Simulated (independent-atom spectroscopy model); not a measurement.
## Ba₅Ta₄O₁₅: neutron scattering length density

Material: Ba₅Ta₄O₁₅, density 7.862 g/cm³ (from a DFT-relaxed cell). Calculated from tabulated bound coherent scattering lengths (real part) and cross sections, with absorption scaled as 1/v; nuclear scattering only.

Wavelength 10 Å.

* Scattering length density: 4.02 × 10⁻⁶ Å⁻²
* Critical q: 0.0142 Å⁻¹
* Absorption coefficient: 1.40 cm⁻¹
* Incoherent coefficient: 0.00227 cm⁻¹
* N × coherent cross section (no crystal structure): 0.297 cm⁻¹
* 1/e length, absorption and incoherent: 7.12 mm
* X-ray scattering length density at Cu Kα (rₑNΣf₁, Henke): 53.8 × 10⁻⁶ Å⁻²
